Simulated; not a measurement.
**Ir₂P**

Level of theory: DFT, PBE with spin–orbit coupling, two-component spinors; plane waves to 420 eV with PAW datasets, Γ-centred 10×10×10 mesh, 0.05 eV Gaussian smearing; PAW files: the program's generated set soft_2.

```yaml
crystal:
  lattice:
    - [0.00000, 2.79353, 2.79353]
    - [2.79353, 0.00000, 2.79353]
    - [2.79353, 2.79353, 0.00000]
  atoms:
    - { symbol: P, position: [0.00000, 0.00000, 0.00000] }
    - { symbol: Ir, position: [0.25000, 0.25000, 0.25000] }
    - { symbol: Ir, position: [0.75000, 0.75000, 0.75000] }
```

The chain of runs began from a cell as deposited in COD, expanded in volume.

The cell is relaxed to zero pressure at this level.

The cell has space group Fm-3m (read at 0.01 Å). In it the stress is 0.00, 0.00, 0.00, 0.00, 0.00, 0.00 GPa and the largest force component 0.000 eV/Å. Each change below starts from this cell, without further relaxation. Stress is in GPa, positive in compression, in the order xx, yy, zz, yz, xz, xy; energies are counted from the cell above and are free energies with the smearing's entropy, which match forces and stress in a metal.

**Question.** One atom was moved along a Cartesian axis, and these forces appeared. Which atom, and about how far?
```
atom  Fx (eV/Å)     Fy     Fz
  P1     -0.205  0.000  0.000
 Ir2      0.102  0.000  0.000
 Ir3      0.102  0.000  0.000
```

**Answer.** Atom 1 (P) is moved by 0.02 Å along x; the energy changes by 2.0 meV per cell.

**Question.** What stress follows from an engineering strain of -2 % in xy, atoms carried along?

**Answer.** 0.09, 0.09, 0.07, 0.00, 0.00, 0.95 GPa; the energy changes by 2.6 meV per cell.
```tsv
atom	Fx (eV/Å)	Fy	Fz
P1	0.000	0.000	0.000
Ir2	0.000	0.000	0.045
Ir3	0.000	0.000	-0.045
```
The change of the stress over the strain gives a clamped-atom stiffness of about 47 GPa for this component.
In a harmonic crystal the energy would rise by V(½Cε² − σ₀ε), with σ₀ the stress of the unstrained cell, = 2.6 meV, which matches.

Time and hardware: 3 timed runs behind this (inputs of 3 atoms) took 20 to 44 s of wall time each, on 4 threads of Arm Neoverse V1. Launch command: `dft run input.yaml --threads 4 --pin off --max-ram 7168MiB --backend cpu --events-out ev --progress --plain --runs-dir out`. The hosts were shared, so the times are rough. The program was a development build.
